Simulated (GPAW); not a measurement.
The system is Al3Pd2.

```
Pd Al
1.0
     4.21215    0.00000    0.00000
    -2.10608    3.64783    0.00000
     0.00000    0.00000    5.17238
Pd Al
2 3
Direct
  0.66667 0.33333 0.84313
  0.33333 0.66667 0.15687
  0.66667 0.33333 0.35507
  0.33333 0.66667 0.64493
  0.00000 0.00000 0.00000
```

The cell comes from a database or a generator and needn't be the stable form of this composition.

- Program: GPAW 26.7.0
- Task: single point
- Functional: PBEsol
- Potentials or basis: PAW data sets generated in the run's folder for this functional
- Cutoff: 600 eV
- Basis: pw
- k mesh: 7 × 7 × 5
- Occupations: fermi-dirac, width 0.05 eV
- Spin: no spin polarisation

On this cell: pressure -0.7 GPa; largest force 0.025 eV/Å; band gap on the k mesh none (metal or under the smearing width).

The same run follows on a disturbed copy (atoms moved at random, drawn with an rms of 0.05 Å):

```xyz
5
Lattice="4.2122 0.0000 0.0000 -2.1061 3.6478 0.0000 0.0000 0.0000 5.1724" Properties=species:S:1:pos:R:3 pbc="T T T"
Pd    2.1158    1.1976    4.3881
Pd    0.0490    2.4393    0.7887
Al    2.1544    1.1940    1.8388
Al    0.0035    2.4238    3.3612
Al    0.0176   -0.0322   -0.0011
```

Question: What changes?

Answer: The energy (extrapolated to zero smearing) moves by +4.4 meV/atom; pressure -0.4 GPa; largest force 0.524 eV/Å; band gap on the k mesh none (metal or under the smearing width).

Forces in eV/Å, atoms in the order of the input:
```
Pd   0.089  0.016 -0.253
Pd  -0.209 -0.260  0.405
Al  -0.091  0.071  0.120
Al   0.091 -0.062 -0.295
Al   0.119  0.235  0.023
```

Stress tensor (GPa, compression positive):
```
-0.04  0.26 -0.41
 0.26  0.30 -0.11
-0.41 -0.11 -1.33
```

Of two timed runs behind this (PBEsol single point; inputs of 5 atoms), the shorter took 74 s of wall time and the longer 4.8 min, on one thread of Arm Neoverse V1. The hosts were shared with other jobs.
